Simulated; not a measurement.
**CsIO₃: do energies and stresses tell the same story?**

The calculation used DFT PBE, scalar-relativistic, plane waves, PAW.

Cutoff 420 eV; k points 8×8×8 on the computed 5-atom cell (Γ-centred); Gaussian smearing, width 0.10 eV; no spin polarisation.

Relaxed cell: Pm-3m, a = 4.551 Å, b = 4.551 Å, c = 4.551 Å, α = 90.00°, β = 90.00°, γ = 90.00°, 5 atoms in the primitive cell. Whether it is the stable form of this composition wasn't checked.

Energies at zero smearing and pressures from the stress tensor, at volumes with shape and atoms relaxed:
```json
{"V (Å³/atom)": "16.586", "E − E(first) (meV/atom)": "0.00", "P (GPa)": "9.62"}
{"V (Å³/atom)": "17.151", "E − E(first) (meV/atom)": "-28.23", "P (GPa)": "6.45"}
{"V (Å³/atom)": "17.717", "E − E(first) (meV/atom)": "-46.19", "P (GPa)": "3.84"}
{"V (Å³/atom)": "18.282", "E − E(first) (meV/atom)": "-55.73", "P (GPa)": "1.70"}
{"V (Å³/atom)": "18.847", "E − E(first) (meV/atom)": "-58.33", "P (GPa)": "-0.01"}
{"V (Å³/atom)": "19.413", "E − E(first) (meV/atom)": "-55.64", "P (GPa)": "-1.35"}
{"V (Å³/atom)": "19.978", "E − E(first) (meV/atom)": "-48.59", "P (GPa)": "-2.41"}
{"V (Å³/atom)": "20.732", "E − E(first) (meV/atom)": "-34.28", "P (GPa)": "-3.48"}
```

**Question.** Check P = −dE/dV between neighbouring volumes, and get the bulk modulus from the pressures alone.

**Answer.** With 1 eV/Å³ = 160.2 GPa:
```json
{"middle V (Å³/atom)": "16.868", "−ΔE/ΔV (GPa)": "7.999", "mean P (GPa)": "8.038"}
{"middle V (Å³/atom)": "17.434", "−ΔE/ΔV (GPa)": "5.090", "mean P (GPa)": "5.144"}
{"middle V (Å³/atom)": "17.999", "−ΔE/ΔV (GPa)": "2.704", "mean P (GPa)": "2.769"}
{"middle V (Å³/atom)": "18.565", "−ΔE/ΔV (GPa)": "0.736", "mean P (GPa)": "0.847"}
{"middle V (Å³/atom)": "19.130", "−ΔE/ΔV (GPa)": "-0.762", "mean P (GPa)": "-0.682"}
{"middle V (Å³/atom)": "19.695", "−ΔE/ΔV (GPa)": "-1.997", "mean P (GPa)": "-1.884"}
{"middle V (Å³/atom)": "20.355", "−ΔE/ΔV (GPa)": "-3.041", "mean P (GPa)": "-2.948"}
```

The two differ by 0.11 GPa at most. The mean of two end pressures misses the average over a step by about ΔV² P″/12, up to 0.05 GPa here; with that taken off 0.09 GPa remains. The stress is the derivative of the free energy, not of the energy at zero smearing, and with free energies 0.02 GPa remains. Around V = 18.847 Å³/atom, the two neighbours give B = −V ΔP/ΔV = 18.847 × 3.06 / 1.131 = 50.9 GPa, against B0 = 51.1 GPa from the Birch–Murnaghan fit of the energies.

 Spin polarisation was left out, and a magnetic state may lie lower.

Symmetry holds off the tilts and polar distortions that many cubic perovskites undergo.

Wall-clock times with 5 atoms in the input, where recorded: PBE single point (8 runs), 4.8 to 41 s each; PBE cell relaxation, 35 s. They ran on one thread (processor not recorded). The times give a sense of scale, and aren't a controlled comparison. The program was a development build.
